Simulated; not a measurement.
Before relaxation, 1 BH3 a cell, upright, over a hollow Si-O-O site (SiO2, P3_221 (No. 154), (1 0 0) face):

```xyz
22
Lattice="4.9153 0.0000 0.0000 0.0000 5.4221 0.0000 0.0000 0.0000 27.6848" Properties=species:S:1:pos:R:3 pbc="T T T"
O     3.5726    4.2280    8.0000
O     4.5766    1.1941    8.5796
Si    1.1456    1.8074    8.8179
Si    3.6032    0.0000    9.1063
O     2.1189    0.6133    9.3446
O     1.1150    3.0015    9.9242
O     4.1390    4.8088   10.5109
Si    0.1665    3.6147   11.0905
O     4.1390    2.4206   11.6701
O     1.1293    4.1906   12.2650
O     2.1332    1.1568   12.8015
Si    3.6162    1.7703   13.0615
Si    1.1620   -0.0196   13.3638
O     4.5967    0.5922   13.5764
O     3.4977    2.9596   14.1854
O     1.7018    4.7635   14.7615
Si    2.2042    3.2704   15.1356
O     1.5090    2.2658   16.0433
B     3.9854    1.6331   17.4993
H     3.7971    1.7181   18.6712
H     4.2151    2.6430   16.9133
H     3.3792    0.7933   16.9133
```

Computed with DFT PBE+D3(BJ), scalar-relativistic, plane waves, PAW. Cutoff 420 eV; k points 3×3×1 on the computed 22-atom cell (Γ-centred); Gaussian smearing, width 0.05 eV; no spin polarisation. The cell repeats along c with a dipole correction in the vacuum.

Atoms 1, 2, 3, 4, 5, 6, 7, 8, 9 (counted from 1) are held. The cell is fixed. Force threshold 0.04 eV/Å.

**Question.** Where does it end?

**Answer.** The energy falls by 3.722 eV in 40 steps, to:

```
CELL_PARAMETERS angstrom
4.91528 0.00000 0.00000
0.00000 5.42209 0.00000
0.00000 0.00000 27.68475
ATOMIC_POSITIONS crystal
O 0.72684 0.77977 0.28897
O 0.93109 0.22023 0.30990
Si 0.23306 0.33333 0.31851
Si 0.73306 0.00000 0.32893
O 0.43109 0.11310 0.33753
O 0.22684 0.55356 0.35847
O 0.84207 0.88690 0.37966
Si 0.03388 0.66667 0.40060
O 0.84207 0.44644 0.42154
O 0.22970 0.77159 0.44314
O 0.43182 0.21475 0.46089
Si 0.73174 0.32805 0.47162
Si 0.23601 0.99795 0.48178
O 0.93288 0.10880 0.49033
O 0.71422 0.53976 0.51308
O 0.35526 0.89823 0.53308
Si 0.52481 0.66306 0.55499
O 0.29088 0.46424 0.57324
B 0.29850 0.26882 0.60411
H 0.08770 0.16457 0.61243
H 0.69677 0.74872 0.59515
H 0.50938 0.21096 0.62338
```

The end is the local minimum or symmetric point that this start leads to.

Cost: 1 run of about 28 core-minutes, on Arm Neoverse V1 (shared hosts).